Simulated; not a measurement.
**SiGe: the effect of exact exchange**

The system is SiGe.

```
CELL_PARAMETERS angstrom
3.90445 0.00000 0.00000
-1.95223 3.38135 0.00000
0.00000 0.00000 6.45078
ATOMIC_POSITIONS crystal
Ge 0.33333 0.66667 0.00039
Ge 0.66667 0.33333 0.50039
Si 0.33333 0.66667 0.37461
Si 0.66667 0.33333 0.87461
```

The cell comes from a database or a generator and needn't be the stable form of this composition.

Alike in all runs:

* Program: an electronic-structure code
* Task: single point
* Functional: HSE06 form with a typed share of exact exchange
* Potentials or basis: built-in PAW
* Cutoff: 420 eV (not typed: the program's choice for these potentials)
* k mesh: 4 × 4 × 2
* Occupations: fermi-dirac, width 0.05 eV
* Spin: no spin polarisation

```csv
exact exchange,gap on the mesh (eV),pressure (GPa)
0.25,1.03,0.5
0.3,1.16,0.1
0.4,?,?
0.5,1.68,-1.3
```

Problem. What does the run with exact exchange 0.4 give?

Solution. gap on the mesh 1.41 eV; pressure -0.6 GPa.

Worked out: A straight line through the other rows of the gap on the mesh, of slope 2.6 eV per unit of exact exchange, gives 1.42 eV, against the run's 1.41. A straight line through the other rows of the pressure, of slope -7.14 GPa per unit of exact exchange, gives -0.6 GPa, against the run's -0.6.

Caveats: all runs use coarse meshes; the PAW data sets come from PBE, with cores solved anew for the run's functional, which leaves a small shift of forces and pressure; the thresholds are loose for stress.

A k mesh can miss the band edges.

Run times: 4 timed runs behind this (inputs of 4 atoms) took 20 to 26 s of wall time each, on 2 threads of Intel Xeon at 2.7 GHz. Launch command: `dft run input.yaml --threads 2 --pin off --max-ram 5632MiB --backend cpu --events-out ev --progress --plain --runs-dir out`. The hosts were shared, so the times are rough. The program was a development build.
